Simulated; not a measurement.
**MgTe: elastic constants**

Aim: the elastic tensor from the stress of slightly strained cells, and the moduli that follow. Runs: cell and atoms relaxed (PAW); reference run (PAW); cell relaxed at 30 GPa (PAW); at 30 GPa (PAW); strain amplitude 0.08 (PAW).

Computed with an electronic-structure code (DFT r²SCAN, frozen-core PAW, scalar-relativistic unless said, unless a step's input says otherwise).

1 further run of the same task is left out (it didn't finish).

**1. The structure to begin with**

The structure is cubic, space group F-43m (No. 216). Conventional cell: a = 6.464 Å, b = 6.464 Å, c = 6.464 Å, α = 90.00°, β = 90.00°, γ = 90.00°. Around Mg (site symmetry -43m) lie 4 Te at 2.80 Å. Te (site symmetry -43m) is surrounded by 4 Mg at 2.80 Å.

Structure file:

```cif
data_structure
_symmetry_space_group_name_H-M 'F-43m'
_symmetry_Int_Tables_number 216
_cell_length_a 6.4640
_cell_length_b 6.4640
_cell_length_c 6.4640
_cell_angle_alpha 90.000
_cell_angle_beta 90.000
_cell_angle_gamma 90.000
_cell_volume 270.09
loop_
_atom_site_label
_atom_site_type_symbol
_atom_site_symmetry_multiplicity
_atom_site_Wyckoff_symbol
_atom_site_fract_x
_atom_site_fract_y
_atom_site_fract_z
_atom_site_occupancy
Mg1 Mg 4 a 0.00000 0.00000 0.00000 1
Te1 Te 4 d 0.25000 0.25000 0.75000 1
```

Cartesian axes are those of the input's lattice vectors. The structure goes back to a database entry.

**2. Cell and atoms relaxed, PAW**

The input, input.yaml:

```yaml
crystal:
  lattice:
    - [0.0, 3.2319988239, 3.2319988239]
    - [3.2319988239, 0.0, 3.2319988239]
    - [3.2319988239, 3.2319988239, 0.0]
  atoms:
    - { symbol: Mg, position: [0.0, 0.0, 0.0] }
    - { symbol: Te, position: [0.25, 0.25, 0.25] }
kpoints:
  mp_grid: { grid: [14, 14, 14] }
scf:
  occupations: { method: fermi_dirac, width: 0.1 }
hamiltonian:
  xc: r2scan
  pseudopotentials: { kind: paw }
relax:
  f_tol: 0.002
  max_steps: 80
  cell: {}
output:
  forces: true
  stress: true
```

Started as:

```
dft run input.yaml --threads 1 --pin off --max-ram 2560MiB --backend cpu --events-out ev --progress --plain --runs-dir out
```

Standard output, cut to the lines that bear on the results:

```text
[...]
Pseudopotentials: kind: paw
Pseudopotential: Mg, paw, valence charge 10, recommended cutoff 500 eV (meta_gga), Mg.paw
Pseudopotential: Te, paw, valence charge 16, recommended cutoff 500 eV (meta_gga), Te.paw
Functional definition: r2SCAN
[...]
Crystal: 2 atoms, lattice volume = 67.522 Å³
Basis set: ecut = 500 eV, 1687 PW (Γ), exchange–correlation on 144×144×144 points (64 copies of the dense FFT grid, shifted against one another)
Bands: 17, of which v1, the nominal top of the filled ones, is band 13 counted from 1 (12 counted from 0)
Symmetry: 24 space group operations
Space group: F-43m (ITA 216), of the structure as read, at distance tolerance 4.1e-5 Å
[...]
  atom   2  Te     0.00000000    -0.00000000    -0.00000000
[...]
--- Stress (GPa, compression-positive) ---
        0.025459      -0.000000      -0.000000
        0.000000       0.025459       0.000000
       -0.000000       0.000000       0.025459
  P = ⅓ Tr σ = 0.0255 GPa (0.255 kbar)
--- Relaxed structure (1 steps of the walk, 1 accepted, 1 SCFs on fresh bases) ---
  F+E_penalty+E_count = -8923.35025366 eV   max|allowed force component| = 9.194e-17 eV/Å   (the final SCF, on the basis selected at the relaxed cell)
  cell:  # Å, volume = 67.5217 Å³
    - [0.0, 3.2319988239, 3.2319988239]
    - [3.2319988239, 0.0, 3.2319988239]
    - [3.2319988239, 3.2319988239, 0.0]
  atoms:
    - { symbol: Mg, position: [0.0, 0.0, 0.0] }
    - { symbol: Te, position: [0.24999999999999997, 0.24999999999999997, 0.24999999999999997] }
```

Run time: 50 s. Hardware: 1 thread of Arm Neoverse V1, shared host; peak memory 0.63 GiB.

Step by step:

```tsv
step	energy from step 1 (eV/cell)	largest force component (eV/Å)	pressure (GPa)	volume (Å³)
1	0.0000	0.0000	0.03	67.52
2	0.0000	0.0000	0.03	67.52
```

Step 1 is the start. Step 2 repeats the geometry before on a plane-wave basis chosen anew for that cell, so the energy can jump there without any move; the table keeps such jumps.

| input's cell | before | after | change |
| --- | --- | --- | --- |
| a (Å) | 4.571 | 4.571 | +0.0 % |
| b (Å) | 4.571 | 4.571 | +0.0 % |
| c (Å) | 4.571 | 4.571 | +0.0 % |
| volume (Å³/atom) | 33.76 | 33.76 | +0.0 % |

**3. Reference run, PAW**

The input, input.yaml:

```yaml
crystal:
  lattice:
    - [0.0, 3.2319988239, 3.2319988239]
    - [3.2319988239, 0.0, 3.2319988239]
    - [3.2319988239, 3.2319988239, 0.0]
  atoms:
    - { symbol: Mg, position: [0.0, 0.0, 0.0] }
    - { symbol: Te, position: [0.25, 0.25, 0.25] }
kpoints:
  mp_grid: { grid: [8, 8, 8] }
scf:
  occupations: { method: fixed }
hamiltonian:
  xc: r2scan
  pseudopotentials: { kind: paw }
elastic:
  mode: relaxed_ion
  stencil: two_point
  amplitude: 0.005
```

Started as:

```
dft run input.yaml --threads 1 --pin off --max-ram 2560MiB --backend cpu --events-out ev --progress --plain --runs-dir out
```

Standard output:

```text
Engine: dft
[... 4 set-up lines as earlier in the session ...]
  parameter k0 = 0.174
  parameter k1 = 0.065
  parameter a1 = 4.9479
  exchange = r2scan_x(k0 = k0, k1 = k1, a1 = a1)
  correlation = r2scan_c
Crystal: 2 atoms, lattice volume = 67.522 Å³
Basis set: ecut = 500 eV, 1687 PW (Γ), exchange–correlation on 144×144×144 points (64 copies of the dense FFT grid, shifted against one another)
Bands: 17, of which v1, the nominal top of the filled ones, is band 13 counted from 1 (12 counted from 0)
[... 2 set-up lines as earlier in the session ...]
k-points: 29 of 512 (time reversal used)
Non-local potential: Mg, projectors of the file, l = 0: 3, l = 1: 2, l = 2: 1
Non-local potential: Te, projectors of the file, l = 0: 2, l = 1: 2, l = 2: 2, l = 3: 2
PAW form: soft (Blöchl's): semilocal exchange-correlation on the pseudo side does not see the compensation charge
PAW frozen core: Mg, regenerated for the run's functional (the file was generated under x = pbe(κ = 0.804, μ = 0.2195149727645171), c = pbe(β = 0.06672455060314922))
PAW frozen core: Te, regenerated for the run's functional (the file was generated under x = pbe(κ = 0.804, μ = 0.2195149727645171), c = pbe(β = 0.06672455060314922))
PAW one-centre angular grid: Mg, 302 points (default); XC on 224 Gauss nodes
PAW one-centre angular grid: Te, 590 points (default); XC on 160 Gauss nodes
Initial density: superposition of atomic densities (neutral atoms: chi_scale 0, normalization atom), corrected by the library's trained network
Initial wavefunctions: pseudopotential atomic-orbital guess
Functional: x = r2scan, c = r2scan; τ floored in thin density (d = 2e-4 eV/Å³)
SCF iter   1: F=—  HF=-8923.329543 eV  |F-HF|=—  |Δ(HF+E_count)|=         —  Δρ=4.57e-3  dr2=6.62e-3  dr2_τ=1.66e-3  ethr=1.77e-3  ⟨swp⟩=5.0  Hψ=2365  notcnv=0  defer=52
preconditioner: auto → none  [insulator: Δε(μ)=3.052 eV  Ē_g=9.788 eV  n_scr=14 (ndim 8)  ℏωp=12.8 eV  f_vac=0.114  ε∞_Penn≈2.7]
SCF iter   2: F=—  HF=-8923.349860 eV  |F-HF|=—  |Δ(HF+E_count)|=   2.03e-2  Δρ=1.74e-3  dr2=1.87e-3  dr2_τ=3.15e-5  ethr=2.55e-5  ⟨swp⟩=3.0  Hψ=1216  notcnv=0  defer=53
SCF iter   3: F=—  HF=-8923.350198 eV  |F-HF|=—  |Δ(HF+E_count)|=   3.37e-4  Δρ=4.06e-4  dr2=1.11e-4  dr2_τ=3.28e-6  ethr=7.21e-6  ⟨swp⟩=2.3  Hψ=716  notcnv=0  defer=53
SCF iter   4: F=—  HF=-8923.350188 eV  |F-HF|=—  |Δ(HF+E_count)|=   1.02e-5  Δρ=1.28e-4  dr2=4.63e-6  dr2_τ=1.62e-7  ethr=4.26e-7  ⟨swp⟩=2.6  Hψ=894  notcnv=0  defer=53
SCF iter   5: F=—  HF=-8923.350188 eV  |F-HF|=—  |Δ(HF+E_count)|=   1.61e-8  Δρ=2.39e-5  dr2=3.04e-7  dr2_τ=6.24e-9  ethr=1.78e-8  ⟨swp⟩=2.5  Hψ=803  notcnv=0  defer=1
SCF iter   6: F=—  HF=-8923.350189 eV  |F-HF|=—  |Δ(HF+E_count)|=   1.71e-6  Δρ=3.76e-6  dr2=1.54e-8  dr2_τ=9.26e-11  ethr=1.17e-9  ⟨swp⟩=2.0  Hψ=754  notcnv=0
SCF iter   7: F=—  HF=-8923.350189 eV  |F-HF|=—  |Δ(HF+E_count)|=   5.62e-9  Δρ=3.94e-7  dr2=5.16e-11  dr2_τ=6.71e-12  ethr=5.91e-11  ⟨swp⟩=2.1  Hψ=844  notcnv=0
SCF iter   8: F=—  HF=-8923.350189 eV  |F-HF|=—  |Δ(HF+E_count)|=  3.64e-12  Δρ=1.15e-7  dr2=2.12e-11  dr2_τ=1.48e-13  ethr=1.99e-13 (applied; sched 1.00e-12)  ⟨swp⟩=2.0  Hψ=854  notcnv=0
SCF iter   9: F=—  HF=-8923.350189 eV  |F-HF|=—  |Δ(HF+E_count)|=  1.82e-12  Δρ=1.25e-8  dr2=1.90e-13  dr2_τ=1.74e-15  ethr=8.14e-14 (applied; sched 1.00e-12)  ⟨swp⟩=2.0  Hψ=606  notcnv=0
SCF iter  10: F=-8923.350189 eV  HF=-8923.350189 eV  |F-HF|=9.09e-12  |Δ(HF+E_count)|=  1.82e-12  Δρ=8.81e-10  dr2=2.54e-16  dr2_τ=1.51e-17  ethr=1.00e-12  ⟨swp⟩=6.9  Hψ=2314  notcnv=0
SCF 1 converged in 10 iterations: F = -8923.350189 eV  dr2 = 2.54e-16
Initial density: handed on by an earlier stage of this run
Initial wavefunctions: those handed on with the density
iter 1 solved again at ethr=1.00e-12 eV; its pass at ethr=3.10e-3 eV (dr2=9.04e-16 eV) is discarded
SCF iter   1: F=—  HF=-8923.350189 eV  |F-HF|=—  |Δ(HF+E_count)|=         —  Δρ=8.70e-10  dr2=2.40e-16  dr2_τ=1.54e-17  ethr=1.00e-12  ⟨swp⟩=1.7  Hψ=2345  notcnv=0
preconditioner: auto → none  [insulator: Δε(μ)=3.109 eV  Ē_g=9.777 eV  n_scr=14 (ndim 8)  ℏωp=12.8 eV  f_vac=0.112  ε∞_Penn≈2.7]
SCF iter   2: F=-8923.350189 eV  HF=-8923.350189 eV  |F-HF|=3.64e-12  |Δ(HF+E_count)|=  3.64e-12  Δρ=3.29e-10  dr2=4.19e-17  dr2_τ=1.82e-18  ethr=1.00e-12  ⟨swp⟩=5.0  Hψ=1912  notcnv=0
SCF 2 converged in 2 iterations: F = -8923.350189 eV  dr2 = 4.19e-17
Crystal: 2 atoms, lattice volume = 67.184 Å³
Symmetry: 8 space group operations
k-points: 59 of 512 (time reversal used)
iter 1 solved again at ethr=1.52e-7 eV; its pass at ethr=3.10e-3 eV (dr2=3.94e-5 eV) is discarded
SCF iter   1: F=—  HF=-8923.349705 eV  |F-HF|=—  |Δ(HF+E_count)|=         —  Δρ=1.94e-4  dr2=3.98e-5  dr2_τ=1.00e-4  ethr=1.52e-7  ⟨swp⟩=3.2  Hψ=5821  notcnv=0  defer=116
preconditioner: auto → none  [insulator: Δε(μ)=3.120 eV  Ē_g=9.799 eV  n_scr=14 (ndim 8)  ℏωp=12.8 eV  f_vac=0.110  ε∞_Penn≈2.7]
SCF iter   2: F=—  HF=-8923.349873 eV  |F-HF|=—  |Δ(HF+E_count)|=   1.67e-4  Δρ=1.03e-4  dr2=8.66e-6  dr2_τ=1.64e-7  ethr=1.52e-7  ⟨swp⟩=3.0  Hψ=1890  notcnv=0  defer=116
SCF iter   3: F=—  HF=-8923.349877 eV  |F-HF|=—  |Δ(HF+E_count)|=   4.34e-6  Δρ=2.40e-5  dr2=3.58e-7  dr2_τ=1.25e-8  ethr=3.33e-8  ⟨swp⟩=2.0  Hψ=1239  notcnv=0  defer=3
SCF iter   4: F=—  HF=-8923.349877 eV  |F-HF|=—  |Δ(HF+E_count)|=   2.06e-7  Δρ=6.38e-6  dr2=2.07e-8  dr2_τ=4.49e-10  ethr=1.38e-9  ⟨swp⟩=2.9  Hψ=1758  notcnv=0  defer=2
SCF iter   5: F=—  HF=-8923.349877 eV  |F-HF|=—  |Δ(HF+E_count)|=   2.36e-8  Δρ=1.47e-6  dr2=1.57e-9  dr2_τ=4.35e-11  ethr=7.95e-11  ⟨swp⟩=2.0  Hψ=1545  notcnv=0  defer=2
SCF iter   6: F=—  HF=-8923.349877 eV  |F-HF|=—  |Δ(HF+E_count)|=   1.11e-9  Δρ=2.28e-7  dr2=2.40e-11  dr2_τ=7.48e-13  ethr=6.02e-12  ⟨swp⟩=2.0  Hψ=1542  notcnv=0  defer=2
SCF iter   7: F=—  HF=-8923.349877 eV  |F-HF|=—  |Δ(HF+E_count)|=  5.28e-11  Δρ=3.81e-8  dr2=5.28e-13  dr2_τ=3.49e-14  ethr=9.22e-14 (applied; sched 1.00e-12)  ⟨swp⟩=2.0  Hψ=1756  notcnv=0  defer=2
SCF iter   8: F=-8923.349877 eV  HF=-8923.349877 eV  |F-HF|=1.09e-11  |Δ(HF+E_count)|=  1.82e-12  Δρ=9.97e-9  dr2=5.01e-14  dr2_τ=1.13e-15  ethr=1.00e-12  ⟨swp⟩=5.1  Hψ=3676  notcnv=0
SCF 3 converged in 8 iterations: F = -8923.349877 eV  dr2 = 5.01e-14
Crystal: 2 atoms, lattice volume = 67.859 Å³
Basis set: ecut = 500 eV, 1727 PW (Γ), exchange–correlation on 144×144×144 points (64 copies of the dense FFT grid, shifted against one another)
iter 1 solved again at ethr=3.81e-11 eV; its pass at ethr=3.10e-3 eV (dr2=9.92e-9 eV) is discarded
SCF iter   1: F=—  HF=-8923.349986 eV  |F-HF|=—  |Δ(HF+E_count)|=         —  Δρ=1.04e-5  dr2=7.15e-9  dr2_τ=1.35e-8  ethr=3.81e-11  ⟨swp⟩=3.1  Hψ=5597  notcnv=0  defer=62
preconditioner: auto → none  [insulator: Δε(μ)=3.080 eV  Ē_g=9.756 eV  n_scr=14 (ndim 8)  ℏωp=12.7 eV  f_vac=0.113  ε∞_Penn≈2.7]
SCF iter   2: F=—  HF=-8923.349987 eV  |F-HF|=—  |Δ(HF+E_count)|=   6.37e-7  Δρ=5.20e-6  dr2=1.87e-9  dr2_τ=3.74e-9  ethr=2.75e-11  ⟨swp⟩=2.1  Hψ=1774  notcnv=0  defer=62
SCF iter   3: F=—  HF=-8923.349987 eV  |F-HF|=—  |Δ(HF+E_count)|=   7.06e-9  Δρ=2.13e-6  dr2=2.93e-10  dr2_τ=6.22e-10  ethr=7.19e-12  ⟨swp⟩=2.0  Hψ=1239  notcnv=0  defer=62
SCF iter   4: F=—  HF=-8923.349987 eV  |F-HF|=—  |Δ(HF+E_count)|=   6.14e-9  Δρ=1.04e-7  dr2=6.20e-12  dr2_τ=2.80e-13  ethr=1.13e-12  ⟨swp⟩=2.2  Hψ=1397  notcnv=0  defer=62
SCF iter   5: F=—  HF=-8923.349987 eV  |F-HF|=—  |Δ(HF+E_count)|=  1.46e-11  Δρ=5.52e-8  dr2=1.56e-12  dr2_τ=2.48e-13  ethr=2.39e-14 (applied; sched 1.00e-12)  ⟨swp⟩=2.0  Hψ=1578  notcnv=0  defer=62
SCF iter   6: F=-8923.349987 eV  HF=-8923.349987 eV  |F-HF|=3.64e-12  |Δ(HF+E_count)|=  3.64e-12  Δρ=7.29e-9  dr2=1.93e-14  dr2_τ=4.98e-15  ethr=1.00e-12  ⟨swp⟩=4.0  Hψ=4321  notcnv=0
SCF 4 converged in 6 iterations: F = -8923.349987 eV  dr2 = 1.93e-14
Crystal: 2 atoms, lattice volume = 67.521 Å³
Basis set: ecut = 500 eV, 1719 PW (Γ), exchange–correlation on 144×144×144 points (64 copies of the dense FFT grid, shifted against one another)
Symmetry: 4 space group operations
k-points: 95 of 512 (time reversal used)
Initial wavefunctions: pseudopotential atomic-orbital guess (no wavefunctions were taken with the density)
iter 1 solved again at ethr=2.15e-5 eV; its pass at ethr=3.10e-3 eV (dr2=5.59e-3 eV) is discarded
SCF iter   1: F=—  HF=-8923.348135 eV  |F-HF|=—  |Δ(HF+E_count)|=         —  Δρ=4.12e-3  dr2=5.61e-3  dr2_τ=5.17e-5  ethr=2.15e-5  ⟨swp⟩=1.9  Hψ=10273  notcnv=0  defer=137
preconditioner: auto → none  [insulator: Δε(μ)=3.086 eV  Ē_g=9.777 eV  n_scr=14 (ndim 8)  ℏωp=12.8 eV  f_vac=0.112  ε∞_Penn≈2.7]
SCF iter   2: F=—  HF=-8923.349456 eV  |F-HF|=—  |Δ(HF+E_count)|=   1.32e-3  Δρ=1.97e-3  dr2=9.09e-4  dr2_τ=4.85e-5  ethr=2.15e-5  ⟨swp⟩=2.3  Hψ=2254  notcnv=0  defer=190
SCF iter   3: F=—  HF=-8923.349993 eV  |F-HF|=—  |Δ(HF+E_count)|=   5.36e-4  Δρ=3.09e-4  dr2=2.19e-5  dr2_τ=2.81e-6  ethr=3.50e-6  ⟨swp⟩=2.0  Hψ=2996  notcnv=0  defer=190
SCF iter   4: F=—  HF=-8923.350009 eV  |F-HF|=—  |Δ(HF+E_count)|=   1.61e-5  Δρ=8.66e-5  dr2=2.64e-6  dr2_τ=2.62e-7  ethr=8.44e-8  ⟨swp⟩=2.0  Hψ=2490  notcnv=0  defer=86
SCF iter   5: F=—  HF=-8923.350009 eV  |F-HF|=—  |Δ(HF+E_count)|=   5.05e-7  Δρ=9.02e-6  dr2=7.02e-8  dr2_τ=2.84e-9  ethr=1.01e-8  ⟨swp⟩=2.0  Hψ=2830  notcnv=0  defer=1
SCF iter   6: F=—  HF=-8923.350009 eV  |F-HF|=—  |Δ(HF+E_count)|=   6.96e-9  Δρ=3.30e-6  dr2=6.75e-9  dr2_τ=4.51e-10  ethr=2.70e-10  ⟨swp⟩=2.1  Hψ=2600  notcnv=0  defer=1
SCF iter   7: F=—  HF=-8923.350009 eV  |F-HF|=—  |Δ(HF+E_count)|=   1.77e-9  Δρ=7.53e-7  dr2=3.85e-10  dr2_τ=5.50e-12  ethr=2.60e-11  ⟨swp⟩=2.1  Hψ=2468  notcnv=0  defer=1
SCF iter   8: F=—  HF=-8923.350009 eV  |F-HF|=—  |Δ(HF+E_count)|=  9.09e-11  Δρ=1.09e-7  dr2=8.33e-12  dr2_τ=9.29e-14  ethr=1.48e-12  ⟨swp⟩=2.9  Hψ=2827  notcnv=0  defer=1
SCF iter   9: F=—  HF=-8923.350009 eV  |F-HF|=—  |Δ(HF+E_count)|=  7.28e-12  Δρ=2.79e-8  dr2=3.61e-13  dr2_τ=1.70e-14  ethr=3.20e-14 (applied; sched 1.00e-12)  ⟨swp⟩=2.0  Hψ=2494  notcnv=0  defer=1
SCF iter  10: F=-8923.350009 eV  HF=-8923.350009 eV  |F-HF|=0.00e0  |Δ(HF+E_count)|=  3.64e-12  Δρ=7.06e-9  dr2=1.33e-14  dr2_τ=6.77e-16  ethr=1.00e-12  ⟨swp⟩=5.0  Hψ=5892  notcnv=0
SCF 5 converged in 10 iterations: F = -8923.350009 eV  dr2 = 1.33e-14
relax step   1: F+E_penalty+E_count = -8923.35000932 eV  Δ(F+E_penalty+E_count) = +0.000e0 eV  max|allowed force component| = 2.568e-2 eV/Å  Δτ_max = 0.0000 Å  (10 SCF iters, accepted)
[... 12 lines left out ...]
relax step   2: F+E_penalty+E_count = -8923.35007202 eV  Δ(F+E_penalty+E_count) = -6.270e-5 eV  max|allowed force component| = 1.117e-2 eV/Å  Δτ_max = 0.0043 Å  (9 SCF iters, accepted)
[... 10 lines left out ...]
relax step   3: F+E_penalty+E_count = -8923.35008666 eV  Δ(F+E_penalty+E_count) = -1.464e-5 eV  max|allowed force component| = 9.667e-7 eV/Å  Δτ_max = 0.0013 Å  (8 SCF iters, accepted)
[... 16 lines left out ...]
relax step   1: F+E_penalty+E_count = -8923.35000932 eV  Δ(F+E_penalty+E_count) = +0.000e0 eV  max|allowed force component| = 2.568e-2 eV/Å  Δτ_max = 0.0000 Å  (10 SCF iters, accepted)
[... 11 lines left out ...]
relax step   2: F+E_penalty+E_count = -8923.35008666 eV  Δ(F+E_penalty+E_count) = -7.735e-5 eV  max|allowed force component| = 3.233e-6 eV/Å  Δτ_max = 0.0030 Å  (9 SCF iters, accepted)
iter 1 solved again at ethr=1.00e-12 eV; its pass at ethr=3.10e-3 eV (dr2=9.12e-15 eV) is discarded
SCF iter   1: F=—  HF=-8923.350087 eV  |F-HF|=—  |Δ(HF+E_count)|=         —  Δρ=4.12e-9  dr2=7.28e-15  dr2_τ=2.24e-16  ethr=1.00e-12  ⟨swp⟩=2.0  Hψ=7931  notcnv=0  defer=1
SCF iter   2: F=-8923.350087 eV  HF=-8923.350087 eV  |F-HF|=3.64e-12  |Δ(HF+E_count)|=  3.64e-12  Δρ=1.95e-9  dr2=1.39e-15  dr2_τ=4.41e-17  ethr=1.00e-12  ⟨swp⟩=5.0  Hψ=6159  notcnv=0
SCF 11 converged in 2 iterations: F = -8923.350087 eV  dr2 = 1.39e-15
SCF converged after 2 iterations
Free energy (F): -8923.350189 eV
Harris-Foulkes:  -8923.350189 eV  (|F-HF|=3.64e-12)
Internal energy: -8923.350189 eV  (E = F + TS)
E sigma→0 (E₀):  -8923.350189 eV
Fermi energy:    4.045551 eV
--- Per-component energies (eV) ---
  E_band       = -695.433157
  E_kinetic    = 255.716838
  E_local      = -3311.948516  (includes V_loc(G=0)·N_el)
  E_nonlocal   = -213.931837
  E_hartree    = 1576.644067
  E_xc         = -142.405037
  E_vxc        = -150.958769  (∫ρ·V_xc dr)
  E_paw        = -4983.840085  (= ΣΔE_a)
  E_vpaw       = -436.916528  (= ΣTr[D̂ρ^β])
  E_aug_tail   = -0.000040  (compensation charges beyond the density's cutoff)
  E_vtau       = 9.317561  (kinetic-family band-sum trace: ∫τ·v_τ [+ j·A + Jᵃ·Aᵃ] dr)
  E_ewald      = -2103.844226
  E_core_change = 0.258647  (= ΣΔE_core)
  E_smearing   = -0.000000  (= −TS)
  E_closure    = 0.000000  (closes the sum)
  Σ components = -8923.350189   (vs F -8923.350189, Δ=0.00e0)
--- Forces (eV/Å), atoms counted from 1 ---
  atom   1  Mg     0.00000000    -0.00000000     0.00000000
  atom   2  Te     0.00000000    -0.00000000    -0.00000000
  max |Σ_I F_I| component: 1.49e-16 eV/Å
--- Stress (GPa, compression-positive) ---
        0.025850      -0.000000      -0.000000
        0.000000       0.025850       0.000000
        0.000000       0.000000       0.025850
  P = ⅓ Tr σ = 0.0259 GPa (0.259 kbar)
--- Band table (eV; the first three rows and the last of 29) ---
  k-point 0: bands = ["-73.9022", "-39.0007", "-39.0007", "-39.0007", "-31.7322", "-31.7322", "-31.7322", "-31.7211", "-31.7211", "-6.4528", "4.0456", "4.0456", "4.0456", "7.1548", "10.0572", "10.0572", "10.0572"]
  k-point 1: bands = ["-73.9022", "-39.0007", "-39.0007", "-39.0007", "-31.7322", "-31.7321", "-31.7321", "-31.7211", "-31.7211", "-6.3739", "3.3110", "3.9749", "3.9749", "7.7634", "10.0064", "10.2326", "10.2326"]
  k-point 2: bands = ["-73.9022", "-39.0008", "-39.0007", "-39.0007", "-31.7323", "-31.7320", "-31.7320", "-31.7211", "-31.7211", "-6.1687", "2.1019", "3.8186", "3.8186", "8.1299", "10.3863", "10.3863", "10.7314"]
  k-point 28: bands = ["-73.9022", "-39.0008", "-39.0008", "-39.0007", "-31.7324", "-31.7320", "-31.7314", "-31.7212", "-31.7208", "-5.6116", "1.3938", "2.1430", "2.5935", "9.0032", "10.3169", "10.8734", "10.9687"]
--- Elastic constants: 2 strain directions × 2 members + reference (group order 24) ---
  dense FFT box of the reference and of every strained cell: 36×36×36
  strains applied: 11, 23; error gains: componentwise 1.00 (the most a stress slope's error grows in a printed constant), spectral 1.73 (1 for all six strains in a standard setting)
  C = ∂σ_k/∂η_j (tension-positive GPa; Voigt order 11 22 33 23 13 12):
        48.453     32.135     32.135      0.000      0.000      0.000
        32.135     48.453     32.135      0.000      0.000      0.000
        32.135     32.135     48.453      0.000      0.000     -0.000
         0.000      0.000      0.000     19.214      0.000     -0.000
         0.000      0.000     -0.000     -0.000     19.214      0.000
         0.000     -0.000      0.000     -0.000      0.000     19.214
  reference stress σ⁰ (GPa):     -0.026     -0.026     -0.026     -0.000      0.000     -0.000
  C* (energy form; C + prestress term) asymmetry max|C*_kj − C*_jk| = 7.105e-15 GPa — a small one proves nothing (zero by symmetry where the batch's group is 432, −43m or m−3m); a large one is finite-difference/SCF noise where every solve meets its electron count
  moduli (Voigt/Reuss/Hill, GPa): K = 37.57/37.57/37.57   G = 14.79/12.46/13.63   E = 36.47   ν = 0.338
  mechanically stable: yes (min eigenvalue of sym C = 16.32 GPa)
  strain η (Voigt 11):  stress-route row diagonal C_11 = 48.45 GPa, energy-path curvature d²(F+E_count+ΔE)/dδ²/Ω₀ = 48.45 GPa
         δ    σ_11 (GPa)             F (eV)   n_scf  n_hpsi   n_pw
    -5.000e-3      -0.2689       -8923.3498768       8   19732   1724   relax 0 steps, max|allowed force component| 2.69e-17 eV/Å
     5.000e-3       0.2156       -8923.3499867       6   16414   1740   relax 0 steps, max|allowed force component| 2.69e-17 eV/Å
  strain η (Voigt 23):  stress-route row diagonal C_44 = 19.21 GPa, energy-path curvature d²(F+E_count+ΔE)/dδ²/Ω₀ = 19.23 GPa
         δ    σ_23 (GPa)             F (eV)   n_scf  n_hpsi   n_pw
    -5.000e-3      -0.0961       -8923.3500867       2   14897   1739   relax 3 steps, max|allowed force component| 9.67e-7 eV/Å
     5.000e-3       0.0961       -8923.3500867       2   14891   1739   relax 2 steps, max|allowed force component| 3.23e-6 eV/Å
```

Wall time 3.4 min (1 thread of Arm Neoverse V1, shared host); peak memory 0.67 GiB.

C in GPa (Voigt order xx, yy, zz, yz, xz, xy):

```
48.5 32.1 32.1  0.0  0.0  0.0
32.1 48.5 32.1  0.0  0.0  0.0
32.1 32.1 48.5  0.0  0.0  0.0
 0.0  0.0  0.0 19.2  0.0  0.0
 0.0  0.0  0.0  0.0 19.2  0.0
 0.0  0.0  0.0  0.0  0.0 19.2
```

**4. Cell relaxed at 30 GPa, PAW**

Edit input.yaml of step 3 so:

```diff
@@ -15,5 +15,12 @@
   pseudopotentials: { kind: paw }
-elastic:
-  mode: relaxed_ion
-  stencil: two_point
-  amplitude: 0.005
+relax:
+  f_tol: 0.002
+  max_steps: 80
+  cell: { p_target: 30 }
+output:
+  forces: true
+  stress: true
+  write_density: true
+  write_potential: true
+  elf: true
+  volumetric_format: npy
```

Started as:

```
dft run input.yaml --threads 1 --pin off --max-ram 2560MiB --backend cpu --events-out ev --progress --plain --runs-dir out
```

Standard output, cut to the lines that bear on the results:

```text
[...]
[... 4 set-up lines as earlier in the session ...]
[...]
Crystal: 2 atoms, lattice volume = 67.522 Å³
Basis set: ecut = 500 eV, 1687 PW (Γ), exchange–correlation on 144×144×144 points (64 copies of the dense FFT grid, shifted against one another)
[...]
relax step   4: F+E_penalty+E_count = -8921.75401536 eV  Δ(F+E_penalty+E_count) = +6.654e-1 eV  max|allowed force component| = 5.493e-17 eV/Å  Δτ_max = 0.0000 Å  P = +32.535 GPa  Ω = 45.648 Å³  energy of the carried Pulay correction = +2.589e-3 eV  (5 SCF iters, dr2 threshold 2.00e-7 eV, accepted)
[...]
SCF iter   1: F=—  HF=-8921.920658 eV  |F-HF|=—  |Δ(HF+E_count)|=         —  Δρ=5.92e-4  dr2=2.68e-4  dr2_τ=1.04e-3  ethr=1.07e-6  ⟨swp⟩=2.1  Hψ=2959  notcnv=0  defer=51
[...]
```

(Part 1 of 4 ends here.)
